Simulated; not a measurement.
**CsAu under strain**

All numbers below come from DFT r2SCAN, scalar-relativistic, plane waves, PAW. Run with 500 eV cutoff, 6×6×6 k-mesh, Gaussian smearing of 0.02 eV, no spin polarisation.

Starting point, cell and atoms relaxed:

```xyz
2
Lattice="4.2749 0.0000 0.0000 0.0000 4.2749 0.0000 0.0000 0.0000 4.2749" Properties=species:S:1:pos:R:3 pbc="T T T"
Cs    2.1374    2.1374    2.1374
Au    0.0000    0.0000    0.0000
```

Deformation: uniaxial strain along c, with the lengths of a and b and the atoms relaxed and the angles held, all within the symmetry that the strain leaves. Energies are extrapolated to zero smearing. Stress is positive in compression, on the Cartesian axes of the cell above. Gaps are generalised Kohn–Sham gaps over the whole zone.

Spin-orbit coupling is left out, which matters for the bands and energies of heavy elements.

```
strain (%)  ΔE (meV/atom) a (Å) b (Å) c (Å)  σxx (GPa)  σyy (GPa)  σzz (GPa) gap (eV)
      -3.0            1.8  4.314  4.314  4.147       0.00       0.00       0.50      1.27
      -2.0            0.8  4.301  4.301  4.189       0.00       0.00       0.33      1.29
      -1.0            0.2  4.287  4.287  4.232       0.01       0.01       0.17      1.30
      +0.0            0.0  4.275  4.275  4.275       0.00       0.00       0.00      1.32
      +1.0            0.2  4.264  4.264  4.318      -0.01      -0.01      -0.17      1.31
      +2.0            0.8  4.250  4.250  4.360       0.00       0.00      -0.33      1.30
      +3.0            1.8  4.237  4.237  4.403       0.00       0.00      -0.50      1.28
```

Timing: 14 of the runs behind this (inputs of 2 atoms) needed 4.2 to 30 s of wall time each (median 15 s), on one thread of Arm Neoverse V2 or Intel Xeon Platinum 8488C (Sapphire Rapids). For example: r2SCAN single point, 4.2 s; r2SCAN cell relaxation (6 runs), 15 to 30 s each. This isn't a like-for-like benchmark. The hosts were shared, so the times are rough. The program was a development build.
